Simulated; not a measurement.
**A point defect in CsCl: Fe on a Cs site**

What does an Fe on a Cs site cost in CsCl, and how do its neighbours move? It is set in a cell of 32 host atoms, in the charges +1, 0, -1.

Method: DFT PBE, scalar-relativistic, plane waves, PAW.

4 further runs of the same task are left out: 2 that didn't finish, 2 set aside as unsound or not needed.

### Step 1. The starting structure

It takes space group Pm-3m (No. 221, cubic). Conventional cell: a = 4.203 Å, b = 4.203 Å, c = 4.203 Å, α = 90.00°, β = 90.00°, γ = 90.00°. Cs (site symmetry m-3m) is surrounded by 8 Cl at 3.64 Å. Around Cl (site symmetry m-3m) lie 8 Cs at 3.64 Å.

As a file:

```cif
data_structure
_symmetry_space_group_name_H-M 'P 1'
_symmetry_Int_Tables_number 1
_cell_length_a 4.2029
_cell_length_b 4.2029
_cell_length_c 4.2029
_cell_angle_alpha 90.000
_cell_angle_beta 90.000
_cell_angle_gamma 90.000
_cell_volume 74.24
loop_
_atom_site_label
_atom_site_type_symbol
_atom_site_fract_x
_atom_site_fract_y
_atom_site_fract_z
_atom_site_occupancy
Cs1 Cs 0.00000 0.00000 0.00000 1
Cl1 Cl 0.50000 0.50000 0.50000 1
```

It goes back to an entry of the Materials Project, which need not be the stable form.

This cell was relaxed beforehand with the same method: volume 37.12 Å³/atom, gap on the mesh 5.02 eV.

The host's static dielectric tensor, from an earlier linear-response run, has a mean of 10.19.

The perfect supercell (rows 2 2 0; 2 0 -2; 0 2 -2 in vectors of this cell) comes from an earlier run at this level (32 atoms, E(σ→0) -108066.1440 eV, gap 5.02 eV on its own mesh).

### Step 2. Setting up the defect

The atom at (0.000, 0.000, 0.000) of the supercell is replaced. The other atoms start on their ideal sites. Its neighbours are 8 Cl at 3.64 Å.

### Step 3. Relaxing the defect, charge 0

Contents of input.yaml:

```yaml
crystal:
  lattice:
    - [8.4058578494, 8.4058578494, 0.0]
    - [8.4058578494, 0.0, -8.4058578494]
    - [0.0, 8.4058578494, -8.4058578494]
  atoms:
    - { symbol: Fe, position: [0.0, 0.0, 1.0], spin: 4.0 }
    - { symbol: Cs, position: [0.0, 0.0, 0.5] }
    - { symbol: Cs, position: [0.0, 0.5, 0.0] }
    - { symbol: Cs, position: [0.0, 0.5, 0.5] }
    - { symbol: Cs, position: [0.25, 0.25, 0.25] }
    - { symbol: Cs, position: [0.5, 1.0, 1.0] }
    - { symbol: Cs, position: [0.25, 0.25, 0.75] }
    - { symbol: Cs, position: [0.5, 0.0, 0.5] }
    - { symbol: Cs, position: [0.25, 0.75, 0.25] }
    - { symbol: Cs, position: [0.5, 0.5, 0.0] }
    - { symbol: Cs, position: [0.25, 0.75, 0.75] }
    - { symbol: Cs, position: [0.5, 0.5, 0.5] }
    - { symbol: Cs, position: [0.75, 0.25, 0.25] }
    - { symbol: Cs, position: [0.75, 0.25, 0.75] }
    - { symbol: Cs, position: [0.75, 0.75, 0.25] }
    - { symbol: Cs, position: [0.75, 0.75, 0.75] }
    - { symbol: Cl, position: [0.375, 0.875, 0.875] }
    - { symbol: Cl, position: [0.375, 0.875, 0.375] }
    - { symbol: Cl, position: [0.375, 0.375, 0.875] }
    - { symbol: Cl, position: [0.375, 0.375, 0.375] }
    - { symbol: Cl, position: [0.625, 0.125, 0.125] }
    - { symbol: Cl, position: [0.875, 0.875, 0.875] }
    - { symbol: Cl, position: [0.625, 0.125, 0.625] }
    - { symbol: Cl, position: [0.875, 0.875, 0.375] }
    - { symbol: Cl, position: [0.625, 0.625, 0.125] }
    - { symbol: Cl, position: [0.875, 0.375, 0.875] }
    - { symbol: Cl, position: [0.625, 0.625, 0.625] }
    - { symbol: Cl, position: [0.875, 0.375, 0.375] }
    - { symbol: Cl, position: [0.125, 0.125, 0.125] }
    - { symbol: Cl, position: [0.125, 0.125, 0.625] }
    - { symbol: Cl, position: [0.125, 0.625, 0.125] }
    - { symbol: Cl, position: [0.125, 0.625, 0.625] }
  host:
    lattice:
      - [4.2029289247, 0.0, 0.0]
      - [0.0, 4.2029289247, 0.0]
      - [0.0, 0.0, 4.2029289247]
    atoms:
      - { symbol: Cs, position: [0.0, 0.0, 0.0] }
      - { symbol: Cl, position: [0.5, 0.5, 0.5] }
basis:
  ecutwfc: 420
  xc_grid: 2
kpoints:
  mp_grid: { grid: [2, 2, 2], shift: [0.0, 0.0, 0.0] }
hamiltonian:
  xc: pbe
scf:
  occupations: { method: gaussian, width: 0.01 }
output:
  forces: true
  stress: false
  eigenvalues: true
  populations: true
  charged_corrections:
    defect_position: [0.0, 0.0, 1.0]
    epsilon: [[10.1863, 0.0, 0.0], [0.0, 10.1863, 0.0], [0.0, 0.0, 10.1863]]
  write_density: true
  write_potential: true
  elf: true
  volumetric_format: npy
magnetization:
  spin_polarized: true
relax:
  adjacent_minimum: "off"
  f_tol: 0.025
  max_steps: 45
```

On the command line:

```
dft run input.yaml --threads 4 --pin off --max-ram 6144MiB --backend cpu --events-out ev --progress --plain --runs-dir out
```

The program printed (excerpt; [...] marks lines left out):

```text
Warning: RAYON_NUM_THREADS=4 ignored (pool sized by the plan → 4); use --threads N
[...]
Pseudopotentials: kind: paw
Pseudopotential: Fe, paw, valence charge 16, recommended cutoff 420 eV (normal), Fe.paw
Pseudopotential: Cs, paw, valence charge 9, recommended cutoff 420 eV (normal), Cs.paw
Pseudopotential: Cl, paw, valence charge 7, recommended cutoff 420 eV (normal), Cl.paw
Functional definition: PBE
[...]
Crystal: 32 atoms, lattice volume = 1187.890 Å³
Basis set: ecut = 420 eV, 23289 PW (Γ), exchange–correlation on 160×160×160 points (8 copies of the dense FFT grid, shifted against one another)
Bands: 166, of which v1, the nominal top of the filled ones, is band 132 counted from 1 (131 counted from 0)
[...]
spin=Collinear: Resta preconditioning applied to the charge; magnetization (m = ρ↑ − ρ↓) channel mixes plain (no charge-response kernel on spin).
[...]
relax step   1: F+E_penalty+E_count = -106869.03558351 eV  Δ(F+E_penalty+E_count) = +0.000e0 eV  max|allowed force component| = 1.262e-1 eV/Å  Δτ_max = 0.0000 Å  (14 SCF iters, dr2 threshold 1.56e-5 eV, accepted)
[...]
Starting moments: Σ|m| = 4 μB on 1 of 32 sites; this step starts from the density that it was given
[...]
spin=Collinear: Kerker preconditioning applied to the charge; magnetization (m = ρ↑ − ρ↓) channel mixes plain (no charge-response kernel on spin).
[...]
SCF iter  10: F=—  HF=-106869.142691 eV  |F-HF|=—  |Δ(HF+E_count)|=   3.71e-7  Δρ=1.32e-6 (↑1.21e-6 ↓1.32e-6)  dr2=1.83e-7  dr2_m=3.34e-10  M=3.664 μB ∫|m|=3.710 μB  β_m=1.00  ethr=4.64e-10  ⟨swp⟩=3.0  Hψ=1802  notcnv=0  defer=173
```

### Step 4. The output, continued: Fe on a Cs site (a), charge +0, atoms relaxed at the host's cell

Output, continued (excerpt; [...] marks lines left out):

```text
SCF iter  11: F=-106869.142691 eV  HF=-106869.142691 eV  |F-HF|=2.29e-7  |Δ(HF+E_count)|=   1.51e-8  Δρ=4.92e-6 (↑9.85e-7 ↓4.92e-6)  dr2=2.85e-7  dr2_m=7.09e-8  M=3.664 μB ∫|m|=3.711 μB  ethr=6.96e-11  ⟨swp⟩=16.7  Hψ=7871  notcnv=0
[...]
  atom   1  Fe    -0.00000000     0.00000000     0.00000000
  atom   2  Cs     0.00000000    -0.00000000    -0.00000000
  atom   3  Cs     0.00000000     0.00000000    -0.00000000
  atom   4  Cs     0.00000000    -0.00000000     0.00000000
  atom   5  Cs     0.00000000     0.00000000    -0.00000000
  atom   6  Cs     0.00000000     0.00000000    -0.00000000
  atom   7  Cs     0.00411650    -0.00000000     0.00000000
  atom   8  Cs     0.00000000     0.00000000    -0.00000000
[...]
--- Band table (eV; the first three rows and the last of 6) ---
```

### Step 5. The log goes on: Fe on a Cs site (a), charge +0, atoms relaxed at the host's cell

Output, continued (excerpt; [...] marks lines left out):

```text
[...]
--- Relaxed structure (6 steps of the walk, 5 accepted, 0 SCFs on fresh bases) ---
  F+E_penalty+E_count = -106869.28498696 eV   max|allowed force component| = 6.851e-3 eV/Å
  atoms:
    - { symbol: Fe, position: [0.0, 0.0, 0.9999999999999999] }
    - { symbol: Cs, position: [0.0, 0.0, 0.49999999999999994] }
    - { symbol: Cs, position: [0.0, 0.49999999999999994, 0.0] }
[...]
    19     Cl      7.7266     0.0001
    20     Cl      7.7014     0.0015
    21     Cl      7.7014     0.0015
    22     Cl      7.7266     0.0001
    23     Cl      7.7014     0.0015
    24     Cl      7.7266     0.0001
    25     Cl      7.7014     0.0015
    26     Cl      7.7266     0.0001
    27     Cl      7.7266     0.0001
    28     Cl      7.7014     0.0015
    29     Cl      7.7014     0.0015
    30     Cl      7.7014     0.0015
    31     Cl      7.7266     0.0001
  spilling = 0.004798 (of n_electrons = 263.000000)
```

It took 3.5 min on 4 threads of Arm Neoverse V2, shared host; peak memory 4.1 GiB.

Step by step:

| step | energy from step 1 (eV/cell) | largest force component (eV/Å) |
| --- | --- | --- |
| 1 | 0.0000 | 0.1262 |
| 2 | -0.1071 | 0.0850 |
| 3 | -0.2352 | 0.0455 |
| 4 | -0.2453 | 0.0258 |
| 5x | -0.2432 | 0.0578 |
| 6 | -0.2494 | 0.0069 |

Step 1 is the start. 1 step was tried and not accepted (marked x).

The largest move, 0.25 Å, is shared by several atoms, Cl22 among them.

Total moment 3.27 μB. The largest moments inside atomic spheres (μB): Fe1 (3.16).

The maps below use the cell's axes, with the origin moved to put the defect at the centre.

Density in a lattice plane of the grid's cell (edges 11.89 and 11.89 Å, at 0.500 of the third edge), which holds Fe and Cs.

Values in e/Å³, 12 rows by 12 columns:
```
 0.75  0.75  0.05  0.06  0.06  0.05  0.75  0.75  0.06  0.09  0.09  0.06
 0.02  0.05  0.03  0.08  0.32  0.08  0.03  0.05  0.02  0.09  0.34  0.09
 0.02  0.06  0.08  0.03  0.13  0.13  0.03  0.08  0.06  0.02  0.09  0.09
 0.02  0.06  0.32  0.13  0.03  0.05  0.03  0.13  0.32  0.06  0.02  0.06
 0.75  0.05  0.08  0.13  0.05  0.29  0.28  0.05  0.13  0.08  0.05  0.75
-0.07  0.75  0.03  0.03  0.03  0.28 36.09  0.28  0.03  0.03  0.03  0.75
 0.75  0.75  0.05  0.08  0.13  0.05  0.28  0.29  0.05  0.13  0.08  0.05
 0.02  0.06  0.02  0.06  0.32  0.13  0.03  0.05  0.03  0.13  0.32  0.06
 0.02  0.09  0.09  0.02  0.06  0.08  0.03  0.13  0.13  0.03  0.08  0.06
 0.02  0.09  0.34  0.09  0.02  0.05  0.03  0.08  0.32  0.08  0.03  0.05
 0.75  0.06  0.09  0.09  0.06  0.75  0.75  0.05  0.06  0.06  0.05  0.75
-0.07  0.75  0.02  0.02  0.02  0.75 -0.07  0.75  0.02  0.02  0.02  0.75
```
Columns run along the first of these edges and rows up along the second, over one cell in 12 and 12 even steps from the bottom left corner. Atoms in the plane (fractional): Fe at (0.50, 0.50), Cs at (0.50, 0.00), Cs at (1.00, 0.50), Cs at (1.00, 0.00).

ELF in the same plane.

Ten even steps from '0' (0.01) to '9' (0.89):
```
769800000079769800231069
999700455104999701677304
023100578730023200688730
000000278861000000278861
003541016761014530025652
004787200221016875000000
001688720000005887400132
950267730001001577500799
797002210025410022200896
049500000016961000000594
769800222001452001220079
999700577510010003776205
023100478850000002788610
000000057861012200278740
025652003541016761014530
016887200000016887200000
003788600232003787500132
940377610799940155400799
796013200896797000000896
049500000594049500000594
```
Columns run along the first of these edges and rows up along the second, over one cell in 24 and 20 even steps from the bottom left corner. Atoms in the plane (fractional): Fe at (0.50, 0.50), Cs at (0.50, 0.00), Cs at (1.00, 0.50), Cs at (1.00, 0.00).

Both are smooth fields of the valence electrons: close to the nuclei they are not physical.

Spin density (up less down) in a lattice plane of the grid's cell (edges 11.89 and 11.89 Å, at 0.500 of the third edge), which holds Fe and Cs.

Values in e/Å³, 12 rows by 12 columns:
```
0.00 0.00 0.00 0.00 0.00 0.00 0.00 0.00 0.00 0.00 0.00 0.00
0.00 0.00 0.00 0.00 0.00 0.00 0.00 0.00 0.00 0.00 0.00 0.00
0.00 0.00 0.00 0.00 0.00 0.00 0.00 0.00 0.00 0.00 0.00 0.00
0.00 0.00 0.00 0.00 0.00 0.01 0.00 0.00 0.00 0.00 0.00 0.00
0.00 0.00 0.00 0.00 0.01 0.13 0.13 0.01 0.00 0.00 0.00 0.00
0.00 0.00 0.00 0.00 0.00 0.13 7.18 0.13 0.00 0.00 0.00 0.00
0.00 0.00 0.00 0.00 0.00 0.01 0.13 0.13 0.01 0.00 0.00 0.00
0.00 0.00 0.00 0.00 0.00 0.00 0.00 0.01 0.00 0.00 0.00 0.00
0.00 0.00 0.00 0.00 0.00 0.00 0.00 0.00 0.00 0.00 0.00 0.00
0.00 0.00 0.00 0.00 0.00 0.00 0.00 0.00 0.00 0.00 0.00 0.00
0.00 0.00 0.00 0.00 0.00 0.00 0.00 0.00 0.00 0.00 0.00 0.00
0.00 0.00 0.00 0.00 0.00 0.00 0.00 0.00 0.00 0.00 0.00 0.00
```
Columns run along the first of these edges and rows up along the second, over one cell in 12 and 12 even steps from the bottom left corner. Atoms in the plane (fractional): Fe at (0.50, 0.50), Cs at (0.50, 0.00), Cs at (1.00, 0.50), Cs at (1.00, 0.00).

The highest ELF values outside the cores: 0.88 in the shell around Cl, 0.8 Å from Cl.

### Step 6. Charge 0, second spin start

From the relaxed positions the run starts again with a total moment of 1 μB; the lower of the two states is kept.

Contents of input.yaml:

```yaml
crystal:
  lattice:
    - [8.4058578494, 8.4058578494, 0.0]
    - [8.4058578494, 0.0, -8.4058578494]
    - [0.0, 8.4058578494, -8.4058578494]
  atoms:
    - { symbol: Fe, position: [0.0, 0.0, 1.0], spin: 1.0 }
    - { symbol: Cs, position: [0.0, 0.0, 0.5] }
    - { symbol: Cs, position: [0.0, 0.5, 0.0] }
    - { symbol: Cs, position: [0.0, 0.5, 0.5] }
    - { symbol: Cs, position: [0.25, 0.25, 0.25] }
    - { symbol: Cs, position: [0.5, 1.0, 1.0] }
    - { symbol: Cs, position: [0.2424251078, 0.2424251078, 0.7575748922] }
    - { symbol: Cs, position: [0.5, 0.0, 0.5] }
    - { symbol: Cs, position: [0.2424251078, 0.7575748922, 0.2424251078] }
    - { symbol: Cs, position: [0.5, 0.5, 0.0] }
    - { symbol: Cs, position: [0.2424251078, 0.7575748922, 0.7575748922] }
    - { symbol: Cs, position: [0.5, 0.5, 0.5] }
    - { symbol: Cs, position: [0.7575748922, 0.2424251078, 0.2424251078] }
    - { symbol: Cs, position: [0.7575748922, 0.2424251078, 0.7575748922] }
    - { symbol: Cs, position: [0.7575748922, 0.7575748922, 0.2424251078] }
    - { symbol: Cs, position: [0.75, 0.75, 0.75] }
    - { symbol: Cl, position: [0.349677194, 0.8834409353, 0.8834409353] }
    - { symbol: Cl, position: [0.3722589257, 0.883223223, 0.3722589257] }
    - { symbol: Cl, position: [0.3722589257, 0.3722589257, 0.883223223] }
    - { symbol: Cl, position: [0.3722589257, 0.3722589257, 0.3722589257] }
    - { symbol: Cl, position: [0.650322806, 0.1165590647, 0.1165590647] }
    - { symbol: Cl, position: [0.8834409353, 0.8834409353, 0.8834409353] }
    - { symbol: Cl, position: [0.6277410743, 0.116776777, 0.6277410743] }
    - { symbol: Cl, position: [0.8834409353, 0.8834409353, 0.349677194] }
    - { symbol: Cl, position: [0.6277410743, 0.6277410743, 0.116776777] }
    - { symbol: Cl, position: [0.8834409353, 0.349677194, 0.8834409353] }
    - { symbol: Cl, position: [0.6277410743, 0.6277410743, 0.6277410743] }
    - { symbol: Cl, position: [0.883223223, 0.3722589257, 0.3722589257] }
    - { symbol: Cl, position: [0.1165590647, 0.1165590647, 0.1165590647] }
    - { symbol: Cl, position: [0.1165590647, 0.1165590647, 0.650322806] }
    - { symbol: Cl, position: [0.1165590647, 0.650322806, 0.1165590647] }
    - { symbol: Cl, position: [0.116776777, 0.6277410743, 0.6277410743] }
  host:
    lattice:
      - [4.2029289247, 0.0, 0.0]
      - [0.0, 4.2029289247, 0.0]
      - [0.0, 0.0, 4.2029289247]
    atoms:
      - { symbol: Cs, position: [0.0, 0.0, 0.0] }
      - { symbol: Cl, position: [0.5, 0.5, 0.5] }
basis:
  ecutwfc: 420
  xc_grid: 2
kpoints:
  mp_grid: { grid: [2, 2, 2], shift: [0.0, 0.0, 0.0] }
hamiltonian:
  xc: pbe
scf:
  occupations: { method: gaussian, width: 0.01 }
output:
  forces: true
  stress: false
  eigenvalues: true
  populations: true
  charged_corrections:
    defect_position: [0.0, 0.0, 1.0]
    epsilon: [[10.1863, 0.0, 0.0], [0.0, 10.1863, 0.0], [0.0, 0.0, 10.1863]]
magnetization:
  spin_polarized: true
relax:
  adjacent_minimum: "off"
  f_tol: 0.025
  max_steps: 45
```

On the command line:

```
dft run input.yaml --threads 4 --pin off --max-ram 6144MiB --backend cpu --events-out ev --progress --plain --runs-dir out
```

The program printed (excerpt; [...] marks lines left out):

```text
Warning: RAYON_NUM_THREADS=4 ignored (pool sized by the plan → 4); use --threads N
[...]
[... 5 set-up lines as earlier in the session ...]
[...]
Crystal: 32 atoms, lattice volume = 1187.890 Å³
[...]
--- Forces (eV/Å), atoms counted from 1 ---
  atom   1  Fe     0.00000000    -0.00000000     0.00000000
  atom   2  Cs    -0.00000000     0.00000000     0.00000000
  atom   3  Cs    -0.00000000     0.00000000     0.00000000
  atom   4  Cs    -0.00000000     0.00000000     0.00000000
  atom   5  Cs     0.00000000     0.00000000     0.00000000
  atom   6  Cs    -0.00000000    -0.00000000     0.00000000
  atom   7  Cs     0.00411774     0.00000000     0.00000000
  atom   8  Cs    -0.00000000     0.00000000    -0.00000000
[...]
--- Band table (eV; the first three rows and the last of 6) ---
```

### Step 7. More of the same log: Fe on a Cs site (a), charge +0, atoms relaxed at the host's cell, started again with a moment of 1 muB

The log, continued (excerpt; [...] marks lines left out):

```text
[...]
--- Relaxed structure (2 steps of the walk, 2 accepted, 0 SCFs on fresh bases) ---
  F+E_penalty+E_count = -106869.28498693 eV   max|allowed force component| = 6.850e-3 eV/Å
  atoms:
    - { symbol: Fe, position: [0.0, 0.0, 0.9999999999999999] }
    - { symbol: Cs, position: [0.0, 0.0, 0.49999999999999994] }
    - { symbol: Cs, position: [0.0, 0.49999999999999994, 0.0] }
[...]
    19     Cl      7.7266     0.0001
    20     Cl      7.7014     0.0015
    21     Cl      7.7014     0.0015
    22     Cl      7.7266     0.0001
    23     Cl      7.7014     0.0015
    24     Cl      7.7266     0.0001
    25     Cl      7.7014     0.0015
    26     Cl      7.7266     0.0001
    27     Cl      7.7266     0.0001
    28     Cl      7.7014     0.0015
    29     Cl      7.7014     0.0015
    30     Cl      7.7014     0.0015
    31     Cl      7.7266     0.0001
  spilling = 0.004798 (of n_electrons = 263.000000)
```

It took 54 s on 4 threads of Arm Neoverse V2, shared host; peak memory 4.1 GiB.

Relaxation path:

| step | energy from step 1 (eV/cell) | largest force component (eV/Å) |
| --- | --- | --- |
| 1 | 0.0000 | 0.0068 |
| 2 | 0.0000 | 0.0069 |

Step 1 is the start. Step 2 solves the same geometry again.

The cell's moment is 3.27 μB; within the atoms' spheres the largest parts sit on Fe1 (3.16).

Both starts end within 3 meV of each other, with 3.27 and 3.27 μB.

### Step 8. Charge state +1


Edit input.yaml of step 6 so:

```diff
@@ -6,3 +6,3 @@
   atoms:
-    - { symbol: Fe, position: [0.0, 0.0, 1.0], spin: 1.0 }
+    - { symbol: Fe, position: [0.0, 0.0, 1.0], spin: 4.0 }
     - { symbol: Cs, position: [0.0, 0.0, 0.5] }
@@ -46,2 +46,3 @@
       - { symbol: Cl, position: [0.5, 0.5, 0.5] }
+total_charge: 1
 basis:
@@ -63,2 +64,6 @@
     epsilon: [[10.1863, 0.0, 0.0], [0.0, 10.1863, 0.0], [0.0, 0.0, 10.1863]]
+  write_density: true
+  write_potential: true
+  elf: true
+  volumetric_format: npy
 magnetization:
```

On the command line:

```
dft run input.yaml --threads 4 --pin off --max-ram 6144MiB --backend cpu --events-out ev --progress --plain --runs-dir out
```

The program printed (excerpt; [...] marks lines left out):

```text
Warning: RAYON_NUM_THREADS=4 ignored (pool sized by the plan → 4); use --threads N
[...]
[... 5 set-up lines as earlier in the session ...]
[...]
Crystal: 32 atoms, lattice volume = 1187.890 Å³
[...]
spin=Collinear: Kerker preconditioning applied to the charge; magnetization (m = ρ↑ − ρ↓) channel mixes plain (no charge-response kernel on spin).
[...]
relax step   1: F+E_penalty+E_count = -106873.12589994 eV  Δ(F+E_penalty+E_count) = +0.000e0 eV  max|allowed force component| = 2.547e-1 eV/Å  Δτ_max = 0.0000 Å  (14 SCF iters, dr2 threshold 1.56e-5 eV, accepted)
[...]
relax step   2: F+E_penalty+E_count = -106873.60869110 eV  Δ(F+E_penalty+E_count) = -4.828e-1 eV  max|allowed force component| = 1.871e-1 eV/Å  Δτ_max = 0.1260 Å  (12 SCF iters, dr2 threshold 4.06e-6 eV, accepted)
[...]
```

### Step 9. The log goes on: Fe on a Cs site (a), charge +1, atoms relaxed at the host's cell

Output, continued (excerpt; [...] marks lines left out):

```text
SCF iter   1: F=—  HF=-106874.011581 eV  |F-HF|=—  |Δ(HF+E_count)|=         —  Δρ=2.72e-3 (↑2.33e-3 ↓2.72e-3)  dr2=4.23e-1  dr2_m=1.31e-3  M=4.000 μB ∫|m|=4.046 μB  β_m=0.30  ethr=1.58e-4  ⟨swp⟩=1.7  Hψ=2969  notcnv=0  defer=174
[...]
spin=Collinear: Kerker preconditioning applied to the charge; magnetization (m = ρ↑ − ρ↓) channel mixes plain (no charge-response kernel on spin).
[...]
  F Makov-Payne    = -106873.743032  (F + E_corr1; no measured alignment; for a localised charge, not one spread in a band: unchecked)
  no potential alignment in this run, which stands beside a crystal: run the host's input off dft write-host-input, and read the two finished runs by dft place-levels (neither reads a slab, a wire or a sheet, whose cell leaves a vacuum)
--- Band table (eV; the first three rows and the last of 6) ---
```

(Part 1 of 4 ends here.)
